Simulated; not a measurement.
Input, command and steps of a relaxation.

```yaml
crystal:
  lattice:
    - [5.5956398161, 0.0, 0.0]
    - [0.0, 5.5956398161, 0.0]
    - [0.0, 0.0, 5.5956398161]
  atoms:
    - { symbol: Nb, position: [0.0, 0.0, 0.0] }
    - { symbol: Cu, position: [0.5, 0.0, 0.0] }
    - { symbol: Cu, position: [0.0, 0.5, 0.0] }
    - { symbol: Cu, position: [0.0, 0.0, 0.5] }
    - { symbol: S, position: [0.2416976377, 0.2416976377, 0.2416976377] }
    - { symbol: S, position: [0.2416976377, 0.7583023623, 0.7583023623] }
    - { symbol: S, position: [0.7583023623, 0.7583023623, 0.2416976377] }
    - { symbol: S, position: [0.7583023623, 0.2416976377, 0.7583023623] }
basis:
  ecutwfc: 420
kpoints:
  mp_grid: { grid: [6, 6, 6] }
hamiltonian:
  xc: pbe
scf:
  occupations: { method: gaussian, width: 0.02 }
output:
  forces: true
  stress: true
  eigenvalues: true
  write_density: true
  write_potential: true
  elf: true
  volumetric_format: npy
relax:
  adjacent_minimum: "off"
  f_tol: 0.01
  max_steps: 30
```

```bash
dft run input.yaml --threads 2 --pin off --max-ram 5120MiB --backend cpu --events-out ev --progress --plain --runs-dir out
```

Level of theory: DFT PBE, scalar-relativistic, plane waves, PAW.

The volume is held at 1.03 times that of the relaxed cell.

Of 3 frames 3 are shown, positions in Å and forces in eV/Å; the SCF threshold varies from step to step.

```xyz
8
Lattice="5.5956 0.0000 0.0000 0.0000 5.5956 0.0000 0.0000 0.0000 5.5956" Properties=species:S:1:pos:R:3:forces:R:3 pbc="T T T" step=1 free_energy_over_end_meV_per_atom=2.39
Nb    0.0000    0.0000    0.0000    0.0000    0.0000    0.0000
Cu    2.7978    0.0000    0.0000    0.0000    0.0000    0.0000
Cu    0.0000    2.7978    0.0000    0.0000    0.0000    0.0000
Cu    0.0000    0.0000    2.7978    0.0000    0.0000    0.0000
S     1.3525    1.3525    1.3525   -0.2383   -0.2383   -0.2383
S     1.3525    4.2432    4.2432   -0.2383    0.2383    0.2383
S     4.2432    4.2432    1.3525    0.2383    0.2383   -0.2383
S     4.2432    1.3525    4.2432    0.2383   -0.2383    0.2383
8
Lattice="5.5956 0.0000 0.0000 0.0000 5.5956 0.0000 0.0000 0.0000 5.5956" Properties=species:S:1:pos:R:3:forces:R:3 pbc="T T T" step=2 free_energy_over_end_meV_per_atom=0.03
Nb    0.0000    0.0000    0.0000    0.0000    0.0000    0.0000
Cu    2.7978    0.0000    0.0000    0.0000    0.0000    0.0000
Cu    0.0000    2.7978    0.0000    0.0000    0.0000    0.0000
Cu    0.0000    0.0000    2.7978    0.0000    0.0000    0.0000
S     1.3379    1.3379    1.3379    0.0255    0.0255    0.0255
S     1.3379    4.2577    4.2577    0.0255   -0.0255   -0.0255
S     4.2577    4.2577    1.3379   -0.0255   -0.0255    0.0255
S     4.2577    1.3379    4.2577   -0.0255    0.0255   -0.0255
8
Lattice="5.5956 0.0000 0.0000 0.0000 5.5956 0.0000 0.0000 0.0000 5.5956" Properties=species:S:1:pos:R:3:forces:R:3 pbc="T T T" step=3 free_energy_over_end_meV_per_atom=0.00
Nb    0.0000    0.0000    0.0000    0.0000    0.0000    0.0000
Cu    2.7978    0.0000    0.0000    0.0000    0.0000    0.0000
Cu    0.0000    2.7978    0.0000    0.0000    0.0000    0.0000
Cu    0.0000    0.0000    2.7978    0.0000    0.0000    0.0000
S     1.3393    1.3393    1.3393   -0.0002   -0.0002   -0.0002
S     1.3393    4.2564    4.2564   -0.0002    0.0002    0.0002
S     4.2564    4.2564    1.3393    0.0002    0.0002   -0.0002
S     4.2564    1.3393    4.2564    0.0002   -0.0002    0.0002
```

The run took 35 s on 2 threads of Arm Neoverse V1, with other jobs on the host, peak memory 0.46 GiB.